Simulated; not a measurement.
Hg: what changed settings do

All trials start from this input:

```yaml
crystal:
  lattice:
    - [4.5400020208, 0.0, 0.0]
    - [-2.2700010104, 3.9317570832, 0.0]
    - [0.0, 0.0, 3.87]
  atoms:
    - { symbol: Hg, position: [0.3333333333, 0.6666666667, 0.5] }
    - { symbol: Hg, position: [0.0, 0.0, 0.0] }
    - { symbol: Hg, position: [0.6666666667, 0.3333333333, 0.5] }
basis:
  ecutwfc: 420
kpoints:
  mp_grid: { grid: [6, 6, 4] }
hamiltonian:
  xc: pbe
scf:
  occupations: { method: gaussian, width: 0.1 }
output:
  forces: true
  stress: true
  eigenvalues: true
```

Command:

```bash
dft run input.yaml --threads 1 --pin off --max-ram 1331MiB --backend cpu --events-out ev --progress --plain --runs-dir out
```

The run converges in 6 SCF iterations on 21 irreducible k-points: pressure 12.84 GPa, no gap.

The inputs are trials, many of them unsound on purpose. Their numbers show the effect of the settings and aren't properties of the material. Each trial's input is given as a difference from the reference's; energies are extrapolated to zero smearing where there is one, and pressure is positive in compression.

Trial 1:

```diff
 basis:
-  ecutwfc: 420
+  ecutwfc: 530
 hamiltonian:
-  xc: pbe
+  xc: pbesol
```

What happens?

The run converges in 7 SCF iterations on 21 irreducible k-points: pressure 7.53 GPa, no gap.

Trial 2:

```diff
 basis:
+  ecutrho_ratio: 4
 kpoints:
-  mp_grid: { grid: [6, 6, 4] }
+  mp_grid: { grid: [3, 3, 2] }
 scf:
-  occupations: { method: gaussian, width: 0.1 }
+  occupations: { method: tetrahedron }
```

What does the program give?

The run converges in 8 SCF iterations on 6 irreducible k-points: energy 105 meV per atom below the reference, pressure 12.11 GPa, no gap. It warns that the printed bands weren't solved further after the SCF; that forces and stress under tetrahedra may miss the energy's slope.

Trial 3:

```diff
 hamiltonian:
-  xc: pbe
+  xc: pbesol
 scf:
-  occupations: { method: gaussian, width: 0.1 }
+  occupations: { method: gaussian, width: "0.02 Ry" }
```

What does the program give?

The run converges in 7 SCF iterations on 21 irreducible k-points: pressure 7.78 GPa, no gap.

Trial 4:

```diff
 basis:
-  ecutwfc: 420
+  ecutwfc: "12 Ha"
 scf:
-  occupations: { method: gaussian, width: 0.1 }
+  occupations: { method: fixed }
+  max_iter: 30
+  convergence: { dr2_threshold: "1e-6 eV" }
 output:
+  dos: { projected: true }
```

What does the program give?

The run converges in 6 SCF iterations on 21 irreducible k-points: energy 231 meV per atom above the reference, pressure 17.23 GPa, no gap. It warns that bands overlap at the filling; that the cutoff lies under the recommended one, 420 eV for these potentials; that the SCF threshold is loose for the forces; that the bands looked metallic on the way; that the SCF threshold is loose for the stress.

Trial 5:

```diff
 basis:
-  ecutwfc: 420
+  ecutwfc: 500
 kpoints:
-  mp_grid: { grid: [6, 6, 4] }
+  mp_grid: { kspacing: 1.2 }
 hamiltonian:
-  xc: pbe
+  xc: r2scan
+  pseudopotentials: { kind: ultrasoft }
 scf:
+  max_iter: 71
```

What happens?

The program refuses the input:

```text
Error: YAML parse error: error: line 16 column 29: unknown variant `ultrasoft`, expected one of nc, nc_fr, paw, paw_fr, all_electron
```

Next try, with these keys changed back:

```diff
 hamiltonian:
-  pseudopotentials: { kind: ultrasoft }
```

The run converges in 7 SCF iterations on 4 irreducible k-points: pressure 1.27 GPa, no gap.

Trial 6:

```diff
 hamiltonian:
+  hubbard: { sites: [{ species: Hg, l: d, u_eff: 4.1 }] }
```

What does the program give?

The run converges in 7 SCF iterations on 21 irreducible k-points: pressure 13.85 GPa, no gap. It warns that the count of filled bands differs between k-points. Under a U the state reached may not be the lowest.

Wall time of the runs with 3 atoms in the input, where recorded: PBE single point (3 runs), 1.4 to 3.9 s each; r2SCAN single point, 4.9 s; PBEsol single point (2 runs), 5 to 6.7 s each; PBE+U single point, 8.1 s. They ran on one thread (processor not recorded). This isn't a like-for-like benchmark. The program was a development build.
